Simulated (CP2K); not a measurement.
**BaMn2P2: single point with PBE+U**

Crystal: BaMn2P2.

```
Ba Mn P
1.0
     7.12714    0.00000    0.00000
     4.84048    5.23124    0.00000
    -5.98381   -2.61562    2.85459
Ba Mn P
1 2 2
Cartesian
  0.0000 0.0000 0.0000
  2.4202 2.6156 1.4273
  3.5636 0.0000 1.4273
  7.6952 3.3637 0.0000
  4.2724 1.8676 0.0000
```

* Program: CP2K 2026.2
* Task: single point
* Functional: PBE
* Potentials or basis: GTH_POTENTIALS Ba GTH-PBE-q10, Mn GTH-PBE-q15, P GTH-PBE-q5; DZVP-MOLOPT-SR-GTH basis
* Density cutoff: 6803 eV
* k mesh: 7 × 7 × 7
* Occupations: fermi-dirac, width 0.05 eV
* Spin: collinear spin, ferromagnetic start
* Starting moments: [0.0, 4.0, 4.0, 0.0, 0.0] μB
* Hubbard terms: Mn d U = 4.0 eV

```json
{
 "Largest force": "0.931 eV/Å",
 "Net moment": "9.71 μB per cell",
 "Absolute moment": "9.90 μB per cell",
 "Site moments": "Ba +0.06; Mn +4.87; P -0.04 μB",
 "Mulliken charges": "Ba +0.96; Mn +0.45; P -0.92 e"
}
```

Forces in eV/Å, atoms in the order of the input:
```
Ba   0.000  0.000  0.000
Mn  -0.001  0.001  0.000
Mn   0.001 -0.001  0.000
P   -0.853 -0.373  0.001
P    0.853  0.373 -0.001
```

Wall time 4 min on 1 thread of Arm Neoverse V2 (shared host), peak memory 1 GiB.

Caveat: Mulliken charges move with the basis; this program's U acts on Mulliken populations of all basis functions of the shell, so it isn't the U of plane-wave codes; energies scatter by some meV and the pressure isn't listed; the basis of atomic orbitals isn't converged, which shifts pressures, moduli and gaps; only a ferromagnetic start was run, and an antiferromagnetic order may lie lower in energy; the U is typed as a test and isn't derived for this compound. Spin-orbit coupling is left out, which matters for the levels of Ba.
